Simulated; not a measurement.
# Sr2CoWO6: forces, levels, charges and fields

One self-consistent run on Sr2CoWO6 (a database entry, slightly rescaled), nothing relaxed, to see gap or metal, charges, bonding, and the stress on the cell.

The COD entry's cell or inner coordinates are ideal or old and differ from later refinements, so a difference from it is no clean test against experiment.

Method: DFT, PBE, no spin polarisation, plane waves, PAW.

### 1 The system as given

Symmetry: Fm-3m, No. 225, cubic system. The conventional cell has a = 7.932 Å, b = 7.932 Å, c = 7.932 Å, α = 90.00°, β = 90.00°, γ = 90.00°. W (site symmetry m-3m) has 6 O at 1.98 Å as nearest neighbours. Sr (site symmetry -43m) has 12 O at 2.80 Å as nearest neighbours. O (site symmetry 4mm) has 1 W at 1.98 Å and 1 Co at 1.98 Å and 4 Sr at 2.80 Å as nearest neighbours. Around Co (site symmetry m-3m) lie 6 O at 1.98 Å.

Its coordinates follow in the input file.

The run starts from a saved solution of this cell (checkpoint.read), perhaps found on another mesh.

### 2 The run

File input.yaml:

```yaml
crystal:
  lattice:
    - [0.0, 3.966036, 3.966036]
    - [3.966036, 0.0, 3.966036]
    - [3.966036, 3.966036, 0.0]
  atoms:
    - { symbol: W, position: [0.0, 0.0, 0.0] }
    - { symbol: Sr, position: [0.25, 0.25, 0.25] }
    - { symbol: Sr, position: [0.75, 0.75, 0.75] }
    - { symbol: O, position: [0.75, 0.25, 0.25] }
    - { symbol: O, position: [0.25, 0.75, 0.25] }
    - { symbol: O, position: [0.25, 0.75, 0.75] }
    - { symbol: O, position: [0.75, 0.25, 0.75] }
    - { symbol: O, position: [0.25, 0.25, 0.75] }
    - { symbol: O, position: [0.75, 0.75, 0.25] }
    - { symbol: Co, position: [0.5, 0.5, 0.5] }
  symmetry: { tolerance: 0.0003 }
kpoints:
  mp_grid: { grid: [7, 7, 7], shift: [0, 0, 0] }
  band_path:
    path:
      - [0.0, 0.0, 0.0]
      - [0.5, 0.0, 0.5]
      - [0.625, 0.25, 0.625]
      - [0.375, 0.375, 0.75]
      - [0.0, 0.0, 0.0]
      - [0.5, 0.5, 0.5]
      - [0.5, 0.25, 0.75]
      - [0.5, 0.0, 0.5]
    npoints: 10
magnetization:
  spin_polarized: false
scf:
  occupations: { method: fermi_dirac }
  lower_state_search: "off"
  max_iter: 200
hamiltonian:
  pseudopotentials: { kind: paw }
  xc: pbe
basis:
  ecutwfc: 420
  fft_grid_basis: typed
output:
  forces: true
  stress: true
  eigenvalues: true
  bader: true
  populations: true
  elf: true
  write_potential: true
  volumetric_format: npy
  dos:
    e_range: [-12, 8]
    de: 0.05
    projected: { site_lists: { Co: [Co], O: [O], Sr: [Sr], W: [W] } }
checkpoint:
  read: saved_state
```

Started as:

```bash
dft run input.yaml --threads 1 --pin off --max-ram 2560MiB --backend cpu --events-out ev --progress --plain --runs-dir out
```

What it wrote:

```text
Warning: checkpoint.read: basis.xc_grid differs: saved 1, current 2 (points along each axis for each point of the dense box; where the key is left out runs that use forces, runs that use the stress, dielectric runs by a finite field, finite-displacement phonons, runs of phonons.displacement_patterns under a GGA or a meta-GGA, phonons by method: dfpt, dielectric runs by the response, runs on support functions, runs on PAW files under a meta-GGA or a hybrid on one, runs at kind: all_electron or under a hybrid on a GGA, runs under a text's formulas of a gradient, and runs on PAW files that evaluate rPW86 or Becke's exchange or LYP's correlation can take a finer level, which can go by the root key accuracy; a number is taken as typed: the saved number, typed, holds this deck to the state's level, where the deck is accepted there); the SCF iterates at this deck's level from the saved density; a trajectory continued from that state goes on on another energy surface; basis.xc_grid: 1, typed and accepted, keeps it on the saved one
Warning: RAYON_NUM_THREADS=1 ignored (pool sized by the plan → 1); use --threads N
Engine: dft, aarch64-unknown-linux-gnu
Pseudopotentials: kind: paw
Pseudopotential: W, paw, valence charge 14, recommended cutoff 420 eV (normal), W.paw
Pseudopotential: Sr, paw, valence charge 10, recommended cutoff 420 eV (normal), Sr.paw
Pseudopotential: O, paw, valence charge 6, recommended cutoff 420 eV (normal), O.paw
Pseudopotential: Co, paw, valence charge 17, recommended cutoff 420 eV (normal), Co.paw
Functional definition: PBE
  parameter kappa = 0.804
  parameter beta = 0.06672455060314922
  exchange = pbe_x(kappa = kappa, mu = beta*pi^2/3)
  correlation = pbe_c(beta = beta)
Crystal: 10 atoms, lattice volume = 124.767 Å³
Basis set: ecut = 420 eV, 2421 PW (Γ), exchange–correlation on 80×80×80 points (8 copies of the dense FFT grid, shifted against one another)
Bands: 54, of which v1, the nominal top of the filled ones, is band 44 counted from 1 (43 counted from 0)
Symmetry: 48 space group operations
Space group: Fm-3m (ITA 225), of the structure as read, at distance tolerance 1.5e-3 Å
k-points: 20 of 343
Non-local potential: W, projectors of the file, l = 0: 3, l = 1: 2, l = 2: 2, l = 3: 1
Non-local potential: Sr, projectors of the file, l = 0: 3, l = 1: 2, l = 2: 2
Non-local potential: O, projectors of the file, l = 0: 2, l = 1: 2, l = 2: 1
Non-local potential: Co, projectors of the file, l = 0: 3, l = 1: 2, l = 2: 3, l = 3: 1
PAW form: soft (Blöchl's): semilocal exchange-correlation on the pseudo side does not see the compensation charge
PAW one-centre angular grid: W, 590 points (default); XC on 64 Gauss nodes
PAW one-centre angular grid: Sr, 110 points (default); XC on 64 Gauss nodes
PAW one-centre angular grid: O, 110 points (default); XC on 64 Gauss nodes
PAW one-centre angular grid: Co, 590 points (default); XC on 64 Gauss nodes
Initial density: read from a saved state, or passed on in memory by an earlier SCF of this step, an earlier step, the calling program or the single point that the run made first
Initial wavefunctions: pseudopotential atomic-orbital guess
Functional: x = pbe(κ = 0.804, μ = 0.2195149727645171), c = pbe(β = 0.06672455060314922)
iter 1 solved again at ethr=4.25e-6 eV; its pass at ethr=3.10e-3 eV (dr2=3.69e-3 eV) is discarded
SCF iter   1: F=—  HF=-26011.648240 eV  |F-HF|=—  |Δ(HF+E_count)|=         —  Δρ=2.17e-3  dr2=4.88e-3  ethr=4.25e-6  ⟨swp⟩=3.3  Hψ=7621  notcnv=0
preconditioner: auto → Kerker (q_TF=auto, 2.569 Å⁻¹)  [metal: Δε(μ)=0.038 eV  Ē_g=12.499 eV  σ=0.100 eV  W_gap=0.09  n_scr=26 (ndim 8)  ℏωp=27.2 eV  f_vac=0.005  D(μ)=3.59/eV (n_scr^D=26)]
SCF iter   2: F=—  HF=-26011.648488 eV  |F-HF|=—  |Δ(HF+E_count)|=   2.47e-4  Δρ=8.14e-4  dr2=9.05e-4  ethr=4.25e-6  ⟨swp⟩=2.0  Hψ=1153  notcnv=0
SCF iter   3: F=—  HF=-26011.648598 eV  |F-HF|=—  |Δ(HF+E_count)|=   1.10e-4  Δρ=1.83e-4  dr2=7.61e-5  ethr=1.04e-6  ⟨swp⟩=1.4  Hψ=1094  notcnv=0
SCF iter   4: F=—  HF=-26011.648619 eV  |F-HF|=—  |Δ(HF+E_count)|=   2.10e-5  Δρ=7.01e-5  dr2=7.66e-6  ethr=8.74e-8  ⟨swp⟩=2.1  Hψ=1407  notcnv=0
SCF iter   5: F=—  HF=-26011.648618 eV  |F-HF|=—  |Δ(HF+E_count)|=   1.31e-6  Δρ=2.36e-5  dr2=1.11e-6  ethr=8.81e-9  ⟨swp⟩=2.0  Hψ=1952  notcnv=0
SCF iter   6: F=—  HF=-26011.648617 eV  |F-HF|=—  |Δ(HF+E_count)|=   2.27e-7  Δρ=1.02e-5  dr2=2.03e-7  ethr=1.27e-9  ⟨swp⟩=2.0  Hψ=1433  notcnv=0
SCF iter   7: F=-26011.648617 eV  HF=-26011.648617 eV  |F-HF|=8.73e-10  |Δ(HF+E_count)|=   3.17e-8  Δρ=3.21e-6  dr2=7.78e-9  ethr=1.15e-10  ⟨swp⟩=11.8  Hψ=8219  notcnv=0
SCF 1 converged in 7 iterations: F = -26011.648617 eV  dr2 = 7.78e-9
NSCF: frozen V_eff on 71 k-points
SCF converged after 7 iterations
Free energy (F): -26011.648617 eV
Harris-Foulkes:  -26011.648617 eV  (|F-HF|=8.73e-10)
Internal energy: -26011.532040 eV  (E = F + TS)
E sigma→0 (E₀):  -26011.590329 eV
Entropy (-TS):   -0.116577 eV (-11.658 meV/atom)
Fermi energy:    12.494306 eV
--- Per-component energies (eV) ---
  E_band       = -631.074077
  E_kinetic    = 2431.909454
  E_local      = -8060.836135  (includes V_loc(G=0)·N_el)
  E_nonlocal   = 1148.321481
  E_hartree    = 3041.966959
  E_xc         = -1213.660053
  E_vxc        = -1330.798014  (∫ρ·V_xc dr)
  E_paw        = -16412.141724  (= ΣΔE_a)
  E_vpaw       = -903.612358  (= ΣTr[D̂ρ^β])
  E_aug_tail   = 0.014492  (compensation charges beyond the density's cutoff)
  E_ewald      = -6947.106515
  E_smearing   = -0.116577  (= −TS)
  E_closure    = 0.000000  (closes the sum)
  Σ components = -26011.648617   (vs F -26011.648617, Δ=0.00e0)
--- Forces (eV/Å), atoms counted from 1 ---
  atom   1  W     -0.00000000    -0.00000000    -0.00000000
  atom   2  Sr     0.00000000    -0.00000000     0.00000000
  atom   3  Sr     0.00000000    -0.00000000    -0.00000000
  atom   4  O     -1.22635382    -0.00000000     0.00000000
  atom   5  O      0.00000000    -1.22635382     0.00000000
  atom   6  O      1.22635382     0.00000000     0.00000000
  atom   7  O     -0.00000000     1.22635382    -0.00000000
  atom   8  O     -0.00000000     0.00000000    -1.22635382
  atom   9  O     -0.00000000    -0.00000000     1.22635382
  atom  10  Co     0.00000000    -0.00000000     0.00000000
  max |Σ_I F_I| component: 2.24e-16 eV/Å
--- Stress (GPa, compression-positive) ---
       -6.554921       0.000000       0.000000
        0.000000      -6.554921      -0.000000
       -0.000000       0.000000      -6.554921
  P = ⅓ Tr σ = -6.5549 GPa (-65.549 kbar)
--- Band table (eV; the first three rows and the last of 20) ---
  k-point 0: bands = ["-82.9849", "-64.3820", "-46.2846", "-46.2846", "-46.2846", "-28.5835", "-28.5835", "-28.5835", "-22.8392", "-22.7902", "-7.7066", "-6.6553", "-6.6553", "-6.3083", "-6.3083", "-6.3083", "-5.0410", "-5.0410", "-5.0410", "-4.8175", "-4.8175", "-4.8175", "4.1941", "5.3019", "5.3019", "5.8981", "5.8981", "5.8981", "6.8312", "6.8312", "6.8312", "8.7845", "8.7845", "8.7845", "9.3722", "9.3722", "9.3722", "9.8816", "9.8816", "9.8816", "10.5551", "10.5551", "10.5551", "12.1496", "12.1496", "13.3317", "13.3317", "13.3317", "15.4233", "15.4233", "15.6139", "16.7434", "16.7434", "16.7434"]
  k-point 1: bands = ["-82.9849", "-64.3820", "-46.2846", "-46.2846", "-46.2846", "-28.5836", "-28.5835", "-28.5835", "-22.8364", "-22.7924", "-7.6926", "-6.6965", "-6.6965", "-6.4725", "-6.3045", "-6.3045", "-4.9966", "-4.9966", "-4.9079", "-4.8020", "-4.8020", "-4.7599", "4.3500", "5.3222", "5.3222", "5.8404", "5.9406", "5.9406", "6.6736", "6.8443", "6.8443", "8.4781", "8.4781", "8.8326", "8.9479", "9.1996", "9.1996", "9.7458", "9.7458", "9.8219", "10.7457", "10.7917", "10.7917", "12.3720", "12.3720", "13.2799", "13.3055", "13.3055", "15.6648", "15.6648", "15.9509", "16.9431", "16.9431", "16.9472"]
  k-point 2: bands = ["-82.9849", "-64.3820", "-46.2846", "-46.2846", "-46.2846", "-28.5839", "-28.5835", "-28.5835", "-22.8286", "-22.7986", "-7.6364", "-6.8001", "-6.7768", "-6.7768", "-6.3037", "-6.3037", "-4.8985", "-4.8985", "-4.7699", "-4.7699", "-4.6748", "-4.6279", "4.7445", "5.3670", "5.3670", "5.7718", "6.0737", "6.0737", "6.3222", "6.8709", "6.8709", "7.8754", "7.8754", "8.0784", "8.9566", "8.9566", "8.9694", "9.4252", "9.4252", "9.6594", "11.0657", "11.1611", "11.1611", "12.8377", "12.8377", "13.1448", "13.2255", "13.2255", "16.2917", "16.2917", "16.6679", "17.3514", "17.3534", "17.3534"]
  k-point 19: bands = ["-82.9849", "-64.3820", "-46.2846", "-46.2846", "-46.2846", "-28.5840", "-28.5839", "-28.5836", "-22.8131", "-22.8114", "-7.5677", "-7.3940", "-6.7646", "-6.5300", "-6.4943", "-6.4022", "-4.7908", "-4.7503", "-4.6358", "-4.5998", "-4.4849", "-4.4492", "4.4676", "5.3271", "5.3743", "5.6521", "5.8449", "6.4590", "6.6339", "6.9751", "7.0626", "7.6023", "8.0014", "8.0082", "8.2216", "8.3749", "8.3958", "8.6339", "9.1147", "9.4183", "11.2598", "11.4418", "11.6539", "12.4757", "12.8193", "13.1730", "13.3203", "13.6189", "17.0923", "17.5587", "17.5988", "17.8518", "17.9604", "18.1133"]
--- Löwdin populations: 10 sites ---
  site symbol       q [e]
     0      W     12.4618
     1     Sr      8.2825
     2     Sr      8.2825
     3      O      6.8808
     4      O      6.8808
     5      O      6.8808
     6      O      6.8808
     7      O      6.8808
     8      O      6.8808
     9     Co     15.9831
  spilling = 0.008108 (of n_electrons = 87.000000)
--- Bader charges: 10 sites ---
  site symbol  charge [e]  shift [e]
     0      W      2.7455     0.0023
     1     Sr      1.6141     0.0000
     2     Sr      1.6141     0.0000
     3      O     -1.2103     0.0007
     4      O     -1.2103     0.0007
     5      O     -1.2103     0.0007
     6      O     -1.2103     0.0007
     7      O     -1.2103     0.0007
     8      O     -1.2103     0.0007
     9     Co      1.2880     0.0017
  estimated error of the sums over rays = 6.8e-4 e
```

It took 83 s on 1 thread of Arm Neoverse V2, shared host; peak memory 0.55 GiB.

### 3 How far from equilibrium

The largest forces, with each atom's nearest neighbour:

| atom | force (eV/Å) | nearest | distance (Å) | direction |
| --- | --- | --- | --- | --- |
| O5 | 1.226 | W1 | 1.98 | (others are as near) |
| O6 | 1.226 | W1 | 1.98 | (others are as near) |
| O4 | 1.226 | W1 | 1.98 | (others are as near) |
| O7 | 1.226 | W1 | 1.98 | (others are as near) |
| O8 | 1.226 | W1 | 1.98 | (others are as near) |
| O9 | 1.226 | W1 | 1.98 | (others are as near) |

Principal stresses (compression positive): -6.55, -6.55, -6.55 GPa; their mean, the pressure, is -6.55 GPa.

### 4 Band structure

bands.tsv at the labelled points (eV, zero at the Fermi level):

| point | band 43 | band 44 | band 45 | band 46 | band 47 | band 48 |
| --- | --- | --- | --- | --- | --- | --- |
| Γ | -1.94 | -0.34 | -0.34 | 0.84 | 0.84 | 0.84 |
| X | -0.82 | -0.34 | -0.01 | 0.69 | 1.17 | 1.17 |
| U | -0.88 | 0.06 | 0.21 | 0.62 | 1.00 | 1.05 |
| K | -0.88 | 0.06 | 0.21 | 0.62 | 1.00 | 1.05 |
| Γ | -1.94 | -0.34 | -0.34 | 0.84 | 0.84 | 0.84 |
| L | -1.06 | 0.49 | 0.62 | 0.62 | 0.77 | 0.77 |
| W | -0.82 | -0.09 | 0.29 | 0.76 | 0.76 | 1.17 |
| X | -0.82 | -0.34 | -0.01 | 0.69 | 1.17 | 1.17 |

The same bands between the corners:

```
distance (1/Å)  band 45  band 46
          0.00    -0.34     0.84
          0.24     0.14     0.81
          0.48     0.42     0.74
          0.71     0.04     0.70
          0.85    -0.01     0.69
          0.93     0.01     0.68
          1.02     0.04     0.65
          1.12     0.25     0.62
          1.27     0.36     0.69
          1.41     0.34     0.65
          1.56     0.21     0.62
          1.81     0.57     0.76
          2.06     0.40     0.72
          2.31    -0.28     0.83
          2.53    -0.23     0.81
          2.74     0.22     0.69
          2.95     0.63     0.63
          3.14     0.62     0.63
          3.31     0.58     0.63
          3.48     0.40     0.71
          3.64     0.29     0.76
          3.76     0.21     0.68
          3.88     0.04     0.68
          4.00    -0.01     0.69
```

### 5 Density of states

Counts of states in windows (eV from the Fermi level; tetrahedra), total and projected:

| from | to | total | Co d | O p | W d |
| --- | --- | --- | --- | --- | --- |
| -4.5 | -4.0 | 3.06 | 0.14 | 2.66 | 0.07 |
| -4.0 | -3.5 | 5.74 | 0.20 | 5.25 | 0.08 |
| -3.5 | -3.0 | 3.48 | 0.06 | 3.31 | 0.02 |
| -3.0 | -2.5 | 1.72 | 0.01 | 1.69 | 0.00 |
| -2.5 | -2.0 | 0.00 | 0.00 | 0.00 | 0.00 |
| -2.0 | -1.5 | 0.76 | 0.57 | 0.06 | 0.12 |
| -1.5 | -1.0 | 3.34 | 2.63 | 0.49 | 0.16 |
| -1.0 | -0.5 | 1.91 | 1.50 | 0.37 | 0.01 |
| -0.5 | 0.0 | 0.72 | 0.52 | 0.07 | 0.06 |
| 0.0 | 0.5 | 2.40 | 1.58 | 0.44 | 0.18 |
| 0.5 | 1.0 | 6.05 | 0.95 | 1.85 | 2.85 |
| 1.0 | 1.5 | 0.84 | 0.00 | 0.32 | 0.50 |
| 1.5 | 2.0 | 0.00 | 0.00 | 0.00 | 0.00 |
| 2.0 | 2.5 | 0.00 | 0.00 | 0.00 | 0.00 |

### 6 How the electrons are shared

By element, from the tables in the log (a charge is positive for electrons lost): Löwdin charges also hold the electrons that the projection spills.

| element | atoms | Bader charge (e) | Bader volume (Å³) | Löwdin charge (e) |
| --- | --- | --- | --- | --- |
| W | 1 | +2.75 | 9.7 | +1.54 |
| Sr | 2 | +1.61 | 16.2 | +1.72 |
| O | 6 | -1.21 | 12.4 | -0.88 |
| Co | 1 | +1.29 | 8.2 | +1.02 |

The Löwdin projection spills 0.8 % of the electrons and depends on the orbitals chosen; where it disagrees with Bader's partition, neither is an observable.

### 7 Maps of the fields

Maps in the plane spanned by b and c at height 0.750 along a (axes of the input's cell), one cell: b runs left to right (17 points from zero), c bottom to top (17 points), 60° apart. Inside the augmentation spheres the fields are the smooth ones.

Valence density. Ten steps from '0' (0.07 e/Å³) to '9' (7.51 e/Å³), finer at the low end (step k begins (100^(k/10) - 1)/99 of the way up):
```
13443210124543100
13566420135776410
13688741136777641
12599963125776763
11479984213677774
20146774201467775
10013454200135654
10001232100012332
11221122112221111
13454322224443100
13677532235786421
13699853124799742
23589974113699863
32368975201479864
32335664200145654
22223333100012333
22332111111211111
```

ELF. Ten even steps from '0' (0.03) to '9' (0.87):
```
13554200038984000
26899730069999700
17987983059857970
05982697029910794
01896698306971598
20389998400899899
10025886200069998
00000122100002563
02431000012430000
16887301026887300
27999830028999830
16975883018966972
13883597105962794
11488798302898895
11148998400389985
11113676200015763
11111121001200121
```

Atoms within 0.2 Å of the plane, in fractions of b and c: Sr at (0.75, 0.75), O at (0.25, 0.25), O at (0.25, 0.75), O at (0.75, 0.25).

Along short contacts, where the density is least:

| contact | length (Å) | minimum at (fraction) | density (e/Å³) | ELF |
| --- | --- | --- | --- | --- |
| W1–O4 | 1.983 | 0.53 | 0.894 | 0.26 |
| O4–Co10 | 1.983 | deep in a PAW sphere | – | – |
| Sr2–O4 | 2.804 | 0.53 | 0.130 | 0.06 |

```
fraction  W1–O4  O4–Co10  Sr2–O4
     0.2   5.35     4.38    2.53
     0.3   3.81     2.01    1.15
     0.4    1.8    0.895   0.315
     0.5  0.929    0.564   0.131
     0.6    1.1    0.879   0.205
     0.7   2.14     3.12   0.617
     0.8   4.41     13.1    2.31
```

(Smooth valence density in e/Å³ at fractions of each contact.)

### 8 Results

| quantity | value |
| --- | --- |
| largest force | 1.226 eV/Å on O |
| pressure | -6.6 GPa |
| formation energy (elements from separate runs) | -2.24 eV/atom |
| character | metal |
| density of states, mean within 0.25 eV of the Fermi level | 3.7 per eV per cell |
| Bader charges | W +2.75, Sr +1.61, O -1.21, Co +1.29 e |

**Reading.** It is a metal; within 0.25 eV of the Fermi level the density of states averages 3.7 per eV per cell, mostly Co d (67 %) and O p (16 %). Semilocal functionals often make such open-shell compounds metallic where a U or a hybrid opens a gap. W loses most charge (+2.75 e on average) and O gains most (-1.21 e). At -6.6 GPa the cell is stretched and would shrink. With forces up to 1.23 eV/Å (on O), a relaxation would move the atoms.

Caveats: an odd count of electrons without spin polarisation forces a partly filled band; a 3d oxide or halide that comes out metallic without a U or exact exchange, which may be an insulator in nature; no spin polarisation, so a magnetic state may lie lower.
